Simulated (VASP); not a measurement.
Here is a VASP 6.6.1 calculation.

INCAR

```
  ALGO = Fast
  EDIFF = 1E-6
  EDIFFG = -0.008
  ENCUT = 600
  GGA = PS
  IBRION = 2
  ISIF = 3
  ISMEAR = 0
  LASPH = T
  LCHARG = F
  LREAL = F
  LWAVE = F
  NELM = 100
  NSW = 70
  PREC = Accurate
  PSTRESS = 250.0
  SIGMA = 0.1
```

KPOINTS

```
k-points
0
Gamma
  14 14 14
```

POSCAR

```
ScS
1.0
    0.0000000000      2.4340927259      2.4340927259
    2.4340927259      0.0000000000      2.4340927259
    2.4340927259      2.4340927259      0.0000000000
Sc S
1 1
Direct
    0.5000000000      0.5000000000      0.5000000000
    0.0000000000      0.0000000000      0.0000000000
```

Potentials or basis: VASP PAW PBE potentials, release 64 (Sc_sv, S).

The run is started by

```console
$ cat potpaw_PBE.64/Sc_sv/POTCAR potpaw_PBE.64/S/POTCAR > POTCAR
$ mpirun -np 1 vasp_std > vasp.out
```

Question: Predict the relaxed cell.

Answer: a = 3.453 Å, b = 3.453 Å, c = 3.453 Å, α = 60.00°, β = 60.00°, γ = 60.00°.

Question: Predict the space group after relaxing (to 0.05 Å).

Answer: Fm-3m (No. 225).

Question: Estimate the band gap on the k mesh.

Answer: None (metal or under the smearing width).

Final structure:
```
CELL_PARAMETERS angstrom
0.00000 2.44170 2.44170
2.44170 0.00000 2.44170
2.44170 2.44170 0.00000
ATOMIC_POSITIONS crystal
Sc 0.50000 0.50000 0.50000
S 0.00000 0.00000 0.00000
```

 Zero-point motion and thermal expansion aren't in these numbers.

Time and hardware: the PBEsol cell relaxation behind this (2 atoms in its input) took 1.8 min (wall time) on one MPI rank of Intel Xeon Platinum 8488C (Sapphire Rapids). The host was shared, so the time is rough.
